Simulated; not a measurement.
The system is CrN.

```xyz
2
Lattice="0.0000 2.1999 2.1999 2.1999 0.0000 2.1999 2.1999 2.1999 0.0000" Properties=species:S:1:pos:R:3 pbc="T T T"
Cr    3.2998    3.2998    3.2998
N     0.0000    0.0000    0.0000
```

The cell comes from a database or a generator and needn't be the stable form of this composition.

Base run:

| Property | Result |
| --- | --- |
| Program | unnamed code |
| Functional | PBE |
| Potentials or basis | built-in PAW |
| Cutoff | 420 eV (not typed: the program's choice for these potentials) |
| k mesh | 9 × 9 × 9 |
| Occupations | fermi-dirac, width 0.05 eV |
| Spin | collinear spin, ferromagnetic start |
| Starting moments | [6.0, 0.0] μB |
| Fixed moment | 6 μB |

Its results: pressure 100.2 GPa; site moments Cr +3.13; N +1.23 μB.

Task: The run is repeated on the same cell with these changes: fixed moment from 6 μB to 3.8 μB; moments at the start from [6.0, 0.0] to [3.8, 0.0]. What comes out?

Result: Pressure 36.0 GPa; site moments Cr +2.51; N +0.28 μB.

Caveats: the pressure on the cell as given is tens of GPa; the total moment is fixed, so each spin has its own Fermi level; a cell with one magnetic atom can't hold antiferromagnetic order, which such compounds often take; the thresholds are loose for stress.

Two timed runs behind this (PBE single point; inputs of 2 atoms) needed 1.5 s of wall time each, on 2 threads of Arm Neoverse V2. Launch command: `dft run input.yaml --threads 2 --pin off --max-ram 5632MiB --backend cpu --events-out ev --progress --plain --runs-dir out`. The hosts were shared, so the times are rough. The program was a development build.
